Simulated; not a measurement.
CsCaF3 (Pm-3m) from a database of computed structures at its r2SCAN geometry, run in a PAW code at 4 levels of theory. Non-magnetic throughout; all numbers are computed.

The LDA input:
```yaml
crystal:
  lattice:
    - [4.5160916929, 0.0, 0.0]
    - [0.0, 4.5160916929, 0.0]
    - [0.0, 0.0, 4.5160916929]
  atoms:
    - { symbol: Cs, position: [0.0, 0.0, 0.0] }
    - { symbol: Ca, position: [0.5, 0.5, 0.5] }
    - { symbol: F, position: [0.0, 0.5, 0.5] }
    - { symbol: F, position: [0.5, 0.0, 0.5] }
    - { symbol: F, position: [0.5, 0.5, 0.0] }
kpoints:
  mp_grid: { grid: [6, 6, 6] }
  band_path:
    path:
      - [0.0, 0.0, 0.0]
      - [0.0, 0.5, 0.0]
      - [0.5, 0.5, 0.0]
      - [0.5, 0.5, 0.5]
      - [0.458333, -0.5, -0.5]
    npoints: 1
hamiltonian:
  xc: lda
scf:
  occupations: { method: fixed }
  n_extra_bands: 5
output:
  forces: true
  stress: true
  eigenvalues: true
```

Main results, then, where recorded, the levels near the gap in eV from the Fermi energy (columns number the bands from 0), one row a point of the path (Γ, X, M, R, R–M (0.08)):
```
Crystal: 5 atoms, lattice volume = 92.106 Å³
Symmetry: 48 space group operations
Space group: Pm-3m (ITA 221)
```
```
Basis set: ecut = 420 eV, 1791 PW (Γ)
Bands: 25, of which v1, the nominal top of the filled ones, is band 20 counted from 1 (19 counted from 0)
k-points: 20 of 216
Free energy (F): -9668.038020 eV
Fermi energy:    2.259656 eV
--- Stress (GPa, compression-positive) ---
       -3.957279       0.000000       0.000000
        0.000000      -3.957279       0.000000
        0.000000       0.000000      -3.957279
  P = ⅓ Tr σ = -3.9573 GPa (-39.573 kbar)
```
```tsv
band_16	band_17	band_18	band_19	band_20	band_21	band_22
-0.396	-0.018	-0.018	-0.018	6.848	8.018	8.018
-0.391	-0.391	-0.249	-0.249	8.541	8.840	9.017
-0.501	-0.172	-0.172	-0.010	8.652	8.998	8.998
-0.459	0.000	0.000	0.000	8.819	8.819	8.819
-0.461	-0.005	-0.005	0.000	8.818	8.829	8.829
```

The LDA gap is indirect, 6.85 eV (R–M (0.08 of the way from R) to Γ), below the direct gap of 6.87 eV at Γ. Least and direct gap differ so little that the kind isn't settled.

**Question.** Another run on the same cell gave
```
Basis set: ecut = 420 eV, 1791 PW (Γ)
Bands: 50, of which v1, the nominal top of the filled ones, is band 40 counted from 1 (39 counted from 0)
k-points: 20 of 216
Free energy (F): -9925.968454 eV
Fermi energy:    2.725835 eV
--- Stress (GPa, compression-positive) ---
        2.186060       0.000000       0.000000
        0.000000       2.186060       0.000000
        0.000000       0.000000       2.186060
  P = ⅓ Tr σ = 2.1861 GPa (21.861 kbar)
```
```tsv
band_32	band_33	band_34	band_35	band_36	band_37	band_38	band_39	band_40	band_41	band_42	band_43	band_44	band_45
-0.393	-0.393	-0.150	-0.150	0.000	0.000	0.000	0.000	7.171	7.171	8.166	8.166	8.166	8.166
-0.465	-0.465	-0.355	-0.355	-0.295	-0.295	-0.251	-0.251	8.773	8.773	8.981	8.981	9.139	9.139
-0.522	-0.522	-0.236	-0.236	-0.170	-0.170	-0.040	-0.040	8.792	8.792	9.112	9.112	9.117	9.117
-0.392	-0.392	-0.050	-0.050	-0.020	-0.020	-0.020	-0.020	8.952	8.952	8.952	8.952	8.988	8.988
-0.394	-0.394	-0.054	-0.054	-0.024	-0.024	-0.021	-0.021	8.954	8.954	8.961	8.961	8.995	8.995
```
Which level of theory and mesh gave it?

**Answer.** It is PBE+SOC, on 6×6×6; the blocks that differ from the first input, but for the band path:
```yaml
hamiltonian:
  xc: pbe
scf:
  occupations: { method: fixed }
  n_extra_bands: 10
magnetization:
  noncollinear: true
  spin_orbit: true
```
PBE+SOC gives a direct gap of 7.17 eV at Γ. The mean pressure is +2.19 GPa (compression positive), so PBE+SOC would enlarge the cell's volume.

r2SCAN. Against the first input these blocks differ (the band path and keys that only write files left aside):
```yaml
hamiltonian:
  xc: r2scan
```

```
Basis set: ecut = 500 eV, 2325 PW (Γ)
Bands: 25, of which v1, the nominal top of the filled ones, is band 20 counted from 1 (19 counted from 0)
k-points: 20 of 216
Free energy (F): -9946.865990 eV
Fermi energy:    2.143612 eV
--- Stress (GPa, compression-positive) ---
        0.033575       0.000000       0.000000
        0.000000       0.033575       0.000000
        0.000000       0.000000       0.033575
  P = ⅓ Tr σ = 0.0336 GPa (0.336 kbar)
```
```tsv
band_16	band_17	band_18	band_19	band_20	band_21	band_22
-0.383	-0.019	-0.019	-0.019	8.051	8.850	8.850
-0.376	-0.376	-0.237	-0.237	9.580	9.799	9.811
-0.476	-0.173	-0.173	-0.010	9.605	9.911	9.911
-0.454	0.000	0.000	0.000	9.753	9.753	9.753
-0.456	-0.005	-0.005	0.000	9.752	9.763	9.763
```

The r2SCAN gap is indirect, 8.05 eV (R to Γ), below the direct gap of 8.07 eV at Γ. Least and direct gap differ so little that the kind isn't settled. The mean stress is close to zero (0.03 GPa).

**Question.** In the first input these blocks are replaced (the band path and keys that only write files left aside):
```yaml
crystal:
  host: atoms
kpoints:
  mp_grid: { grid: [4, 4, 4] }
hamiltonian:
  xc:
    exchange: pbe
    correlation: pbe
    exx: { coeff: inverse_dielectric }
```
What comes out?

**Answer.**
```
ε∞ on k-mesh 4×4×4 of a primitive cell: xx 2.3623, yy 2.3623, zz 2.3623; 3/Tr ε∞, of that cell with its empty space = 0.42331422088580356
Basis set: ecut = 420 eV, 1791 PW (Γ)
Bands: 25, of which v1, the nominal top of the filled ones, is band 20 counted from 1 (19 counted from 0)
k-points: 10 of 64
Exchange kernel: α = 0.4233, full range, Wigner–Seitz truncation, v(0) = 11183.7734 eV·Å³, q-mesh 4×4×4
hybrid outer 1: dexx = +8.026e-2 eV, tail = 2.15e-4 eV
hybrid outer 2: dexx = +1.876e-5 eV, tail = 3.04e-7 eV, Δε = 4.91e-3 eV
hybrid outer 3: dexx = +8.443e-9 eV, tail = 1.24e-8 eV, Δε = 3.28e-4 eV, ΔF = 1.52e-26 eV/Å
Free energy (F): -9930.103718 eV
Fermi energy:    -0.706948 eV
--- Stress (GPa, compression-positive) ---
        0.089656       0.000000       0.000000
        0.000000       0.089656       0.000000
        0.000000       0.000000       0.089656
  P = ⅓ Tr σ = 0.0897 GPa (0.897 kbar)
```
```tsv
band_16	band_17	band_18	band_19	band_20	band_21	band_22
-0.476	0.000	0.000	0.000	11.957	12.904	12.904
-0.371	-0.371	-0.308	-0.308	13.580	13.897	14.626
-0.561	-0.139	-0.139	-0.072	13.738	14.374	14.523
-0.310	-0.062	-0.062	-0.062	13.806	13.806	13.806
-0.313	-0.067	-0.067	-0.062	13.806	13.822	13.822
```
The DDH-PBE0 gap is direct at Γ: 11.96 eV. The mean stress, +0.1 GPa, is small, and the program warns that its thresholds are loose for a hybrid's stress.

Small level splittings and stresses of the hybrids carry the error of their coarser meshes.

Totals of different functionals, or with and without spin-orbit coupling, can't be compared.

Only the levels marked +SOC include spin-orbit coupling.

The meshes of the hybrids are coarse, so their gaps aren't converged to the digits shown.

Timing: 8 timed runs behind this (inputs of 5 atoms) needed 1.7 s to 2.3 min of wall time each (median 9.3 s), on 2 threads of AMD EPYC 7R13 (Zen 3), plus one NVIDIA H100 GPU for 2 of the runs. Of these: LDA single point, 1.7 s on 2 threads; PBE band structure, 2.9 s on 2 threads; r2SCAN single point, 4.2 s on 2 threads; PBE relaxation, 6.7 s on 2 threads; r2SCAN relaxation, 12 s on 2 threads. Each time covers all that its run computed. The machines were shared, so the times are rough. The program was a development build.
